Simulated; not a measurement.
Runs of the program on SiO2. Symmetry: P2_1, No. 4, monoclinic system. The conventional cell has a = 5.187 Å, b = 8.465 Å, c = 5.227 Å, α = 90.00°, β = 119.22°, γ = 90.00°. Si (site symmetry 1) has 4 O at 1.61 to 1.62 Å as nearest neighbours. Around Si (site symmetry 1) lie 4 O at 1.61 to 1.62 Å. Around O (site symmetry 1) lie 2 Si at 1.61 Å. O (site symmetry 1) has 2 Si at 1.62 Å as nearest neighbours. O (site symmetry 1) has 2 Si at 1.62 Å as nearest neighbours. Around O (site symmetry 1) lie 2 Si at 1.62 Å. The cell comes from a database or a generator and needn't be the stable form of this composition.

| task | level | cell | k mesh | cutoff (eV) | gap on the mesh (eV) | pressure (GPa) | relaxed volume (Å³/atom) | largest force (eV/Å) |
| --- | --- | --- | --- | --- | --- | --- | --- | --- |
| relaxation of cell and atoms | PBE | relaxed | 6 × 3 × 6 | 420 | (b) | 0.0 | 15.73 | - |
| single point | PBE | as given | 6 × 3 × 6 | 500 | 5.40 | 0.1 | - | 0.04 |
| single point | PBE | as given | 8 × 5 × 8 | 420 | 5.40 | 0.1 | - | 0.04 |
| relaxation of cell and atoms | r2SCAN+rVV10 | relaxed | 6 × 3 × 6 | 500 | 6.27 | 0.0 | (a) | - |
| relaxation of cell and atoms | RPBE+D3(BJ) | relaxed | 6 × 3 × 6 | 420 | 5.91 | 0.0 | 13.58 | - |

Alike in all rows: potentials or basis built-in PAW; no spin polarisation; smearing fermi-dirac 0.05 eV.

Q: Fill in the values left out.

A: (a) 14.26; (b) 5.51.

Caveats: odd divisions of the mesh miss points on the zone boundary, where band edges often lie, so the gap on the mesh can be too wide; the plane-wave basis is chosen anew once the cell has moved, so the energies of steps on either side of that aren't comparable (some runs); the PAW data sets come from PBE, with cores solved anew for the run's functional, which leaves a small shift of forces and pressure (some runs); the volume moved by over 15 % (some runs).

A k mesh can miss the band edges.

Time and hardware: 5 timed runs behind this (inputs of 12 atoms) took 5.7 s to 5 min of wall time each (median 84 s), on 4 threads of Intel Xeon 6975P-C (Granite Rapids). Of these: PBE single point (2 runs), 5.7 to 17 s each; PBE cell relaxation, 84 s; RPBE+D3(BJ) cell relaxation, 99 s. Launch command: `dft run input.yaml --threads 4 --pin off --max-ram 11264MiB --backend cpu --events-out ev --progress --plain --runs-dir out`. This isn't a like-for-like benchmark. The hosts were shared, so the times are rough. The program was a development build.
